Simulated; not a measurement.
# Sn3Ge under changes of volume

One of the cells (25.853 Å³/atom); the others are scaled copies at fixed shape and fractional positions:

```
CELL_PARAMETERS angstrom
-2.30089 2.30089 4.88341
2.30089 -2.30089 4.88341
2.30089 2.30089 -4.88341
ATOMIC_POSITIONS crystal
Sn 0.50000 0.50000 0.00000
Sn 0.25000 0.75000 0.50000
Sn 0.75000 0.25000 0.50000
Ge 0.00000 0.00000 0.00000
```

The cell comes from a database or a generator and needn't be the stable form of this composition.

```yaml
Program: an electronic-structure code
Functional: PBE
Potentials_or_basis: built-in PAW
Cutoff: "420 eV (not typed: the program's choice for these potentials)"
k_mesh: 8 × 8 × 8
Occupations: fermi-dirac, width 0.05 eV
Spin: no spin polarisation
```

| volume (Å³/atom) | energy over the lowest point (meV/atom) | pressure (GPa) |
| --- | --- | --- |
| 24.302 | 17.57 | 3.8 |
| 24.819 | ? | ? |
| 25.336 | 2.04 | 1.2 |
| 25.853 | 0.00 | 0.1 |
| 26.370 | 1.23 | -0.8 |
| 26.887 | 5.38 | -1.7 |
| 27.404 | 12.13 | -2.5 |

Problem. What does the run at 24.819 Å³/atom give?

Solution. Energy over the lowest point 7.74 meV/atom; pressure 2.4 GPa.

Worked out: A Birch-Murnaghan fit of order 3 (a polynomial in V^(-2/3)) to the other rows has its minimum at 25.91 Å³/atom with B0 = V·E''(V) = 50 GPa and B' = 4.7 at fixed shape and positions, which overstates the stiffness. It gives 7.75 meV/atom at 24.819 Å³/atom, against the run's 7.74, and -dE/dV = 2.4 GPa, against 2.4.

Energies are extrapolated to zero smearing.

Timing: 7 timed runs behind this (PBE single point; inputs of 4 atoms) took 13 to 21 s of wall time each (median 16 s), on 2 threads of Intel Xeon at 2.5 GHz (Skylake/Cascade Lake). Launch command: `dft run input.yaml --threads 2 --pin off --max-ram 5120MiB --backend cpu --events-out ev --progress --plain --runs-dir out`. The hosts were shared with other jobs. The program was a development build.
